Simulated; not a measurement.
**CaP2Rh2: what symmetry allows forces and stress to be**

```yaml
crystal:
  lattice:
    - [-2.11347, 2.11347, 5.01566]
    - [2.11347, -2.11347, 5.01566]
    - [2.11347, 2.11347, -5.01566]
  atoms:
    - { symbol: Ca, position: [0.00000, 0.00000, 0.00000] }
    - { symbol: P, position: [0.62535, 0.62535, 0.00000] }
    - { symbol: P, position: [0.37465, 0.37465, 0.00000] }
    - { symbol: Rh, position: [0.75000, 0.25000, 0.50000] }
    - { symbol: Rh, position: [0.25000, 0.75000, 0.50000] }
```

All numbers below come from DFT PBEsol, scalar-relativistic, plane waves, PAW.

Cutoff 420 eV; k points 12×12×12 on the computed 5-atom cell (Γ-centred); Gaussian smearing, width 0.10 eV; no spin polarisation.

This distorted cell has space group I4/mmm, with 16 operations.

Problem. Without a calculation: in which directions can each atom feel a force?

Solution. A force must be left unchanged by every operation that keeps its atom in place, so it lies in the space that those operations leave fixed. Atoms that the group maps onto each other feel forces of one size.
```
atom site symmetry operations at the site equivalent to atom allowed force (Cartesian)
 Ca1          4/mmm                      16                   1                       none
  P2            4mm                       8                   2   along (0.00, 0.00, 1.00)
  P3            4mm                       8                   2   along (0.00, 0.00, 1.00)
 Rh4           -4m2                       8                   4                       none
 Rh5           -4m2                       8                   4                       none
```

That leaves 1 independent force component of 15. A relaxation in this cell that keeps the symmetry moves the atoms in these directions alone.

Problem. And the stress tensor?

Solution. It must be invariant under the point group, which leaves 2 independent components: yz, xz, xy vanish; xx = yy.

Problem. Do the computed values obey this?

Solution. Yes. Forces (eV/Å):
```
Ca1  0.000  0.000  0.000
P2   0.000  0.000  0.303
P3   0.000  0.000 -0.303
Rh4  0.000  0.000  0.000
Rh5  0.000  0.000  0.000
```

Stress (GPa, compression positive, xx yy zz yz xz xy): -16.51 -16.51 -13.34 0.00 0.00 0.00. The program imposes the same operations on density, forces and stress, so this confirms the analysis and is no independent test of the calculation.

The PBEsol single point behind this (5 atoms in its input) needed 19 s of wall time on one thread (processor not recorded). The program was a development build.
